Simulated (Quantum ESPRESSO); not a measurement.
Input of a Quantum ESPRESSO 7.5 run:

File run.py:

```python
import numpy as np
from ase.calculators.espresso import Espresso, EspressoProfile
from ase.io import read

atoms = read('POSCAR')

input_data = {
    'control': {'calculation': 'scf', 'prefix': 'pwscf', 'outdir': './tmp', 'tprnfor': True, 'tstress': True, 'disk_io': 'nowf'},
    'system': {'ecutwfc': 60.0, 'ecutrho': 440.0, 'nbnd': 57, 'occupations': 'smearing', 'smearing': 'fd', 'degauss': 0.00367493},
    'electrons': {'conv_thr': 1.6e-09, 'electron_maxstep': 120, 'mixing_beta': 0.5},
}
pseudopotentials = {'Se': 'Se_pbe_v1.uspp.F.UPF', 'In': 'In.pbe-dn-rrkjus_psl.0.2.2.UPF', 'Ag': 'Ag_ONCV_PBE-1.0.oncvpsp.upf'}
profile = EspressoProfile(command='mpirun -n 2 pw.x -nk 2', pseudo_dir='pseudo')
dft = Espresso(profile=profile, input_data=input_data, pseudopotentials=pseudopotentials, kpts=(6, 6, 6), koffset=(0, 0, 0))
atoms.calc = dft

print(f'energy {atoms.get_potential_energy():.8f} eV')
print('forces (eV/A)')
print(np.round(atoms.get_forces(), 6))
print('stress (eV/A^3, Voigt)')
print(np.round(atoms.get_stress(), 8))
print(f'Fermi level {dft.get_fermi_level():.4f} eV')
```

Contents of POSCAR:

```
InAgSe2
1.0
   -3.0450000000      3.0450000000      5.8350000000
    3.0450000000     -3.0450000000      5.8350000000
    3.0450000000      3.0450000000     -5.8350000000
In Ag Se
2 2 4
Direct
    0.2500000000      0.7500000000      0.5000000000
    0.5000000000      0.5000000000      0.0000000000
    0.7500000000      0.2500000000      0.5000000000
    0.0000000000      0.0000000000      0.0000000000
    0.1250000000      0.6250000000      0.0000000000
    0.8750000000      0.8750000000      0.5000000000
    0.6250000000      0.1250000000      0.0000000000
    0.3750000000      0.3750000000      0.5000000000
```

Potentials or basis: SSSP 1.3 efficiency PBE.

Launch:

```sh
$ OMP_NUM_THREADS=1 python run.py
```

Task: Estimate the largest force.

Result: 0.057 eV/Å.

Task: What does it give for the pressure?

Result: 3.5 GPa.

Task: Predict the band gap on the k mesh.

Result: None (metal or under the smearing width).

Forces in eV/Å, atoms in the order of the input:
```
In   0.000  0.000  0.000
In   0.000  0.000  0.000
Ag   0.000  0.000  0.000
Ag   0.000  0.000  0.000
Se   0.000  0.057  0.000
Se  -0.057  0.000  0.000
Se   0.000 -0.057  0.000
Se   0.057  0.000  0.000
```

Caveat: the cell's inner coordinates are idealised or old, which leaves forces on the atoms.

The PBE single point behind this (8 atoms in its input) took 6.6 min of wall time on 2 MPI ranks of Arm Neoverse V1. The host was shared with other jobs, which can slow a run.
